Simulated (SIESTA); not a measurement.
VClO under changes of volume

One of the cells (16.445 Å³/atom); the others are scaled copies at fixed shape and fractional positions:

```
CELL_PARAMETERS angstrom
3.30000 0.00000 0.00000
0.00000 3.78000 0.00000
0.00000 0.00000 7.91000
ATOMIC_POSITIONS crystal
V 0.50000 0.00000 0.88520
V 0.00000 0.50000 0.11480
Cl 0.00000 0.00000 0.67210
Cl 0.50000 0.50000 0.32790
O 0.00000 0.00000 0.04580
O 0.50000 0.50000 0.95420
```

| Quantity | Value |
| --- | --- |
| Program | SIESTA 5.4.2 |
| Functional | PBEsol |
| Potentials or basis | PseudoDojo 0.4 standard (PBEsol files) |
| Basis | DZP (energy shift 0.003 Ry; two zetas on semicore shells) |
| Grid cutoff | 800 Ry |
| Energy shift | 0.003 Ry |
| k mesh | 6 × 5 × 3 |
| Occupations | fermi-dirac, width 0.05 eV |
| Spin | collinear spin, ferromagnetic start |
| Starting moments | [2.0, 2.0, 0.0, 0.0, 0.0, 0.0] μB |

| volume (Å³/atom) | energy over the lowest point (meV/atom) | pressure (GPa) | largest force (eV/Å) |
| --- | --- | --- | --- |
| 15.458 | 15.31 | 6.7 | 0.539 |
| 15.787 | ? | ? | ? |
| 16.116 | 0.00 | 1.0 | 0.243 |
| 16.445 | 0.44 | -1.3 | 0.229 |
| 16.774 | 5.50 | -3.5 | 0.321 |
| 17.103 | 14.72 | -5.4 | 0.432 |
| 17.432 | 27.70 | -7.1 | 0.584 |

Question: What does the run at 15.787 Å³/atom give?

Answer: Energy over the lowest point 4.75 meV/atom; pressure 3.7 GPa; largest force 0.330 eV/Å.

Worked out: A Birch-Murnaghan fit of order 3 (a polynomial in V^(-2/3)) to the other rows has its minimum at 16.25 Å³/atom with B0 = V·E''(V) = 119 GPa and B' = 4.4 at fixed shape and positions, which overstates the stiffness. It gives 4.77 meV/atom at 15.787 Å³/atom, against the run's 4.75, and -dE/dV = 3.7 GPa, against 3.7.

Energies are extrapolated to zero smearing.

Caveats: the basis of atomic orbitals isn't converged, which shifts pressures, moduli and gaps.

Time and hardware: 7 timed runs behind this (PBEsol single point; inputs of 6 atoms) took 2.5 to 2.8 min of wall time each (median 2.6 min), on one thread of Arm Neoverse V2. Launch command of the longest: `siesta < VClO.fdf > VClO.out 2>&1`. The hosts were shared with other jobs, which can slow a run.
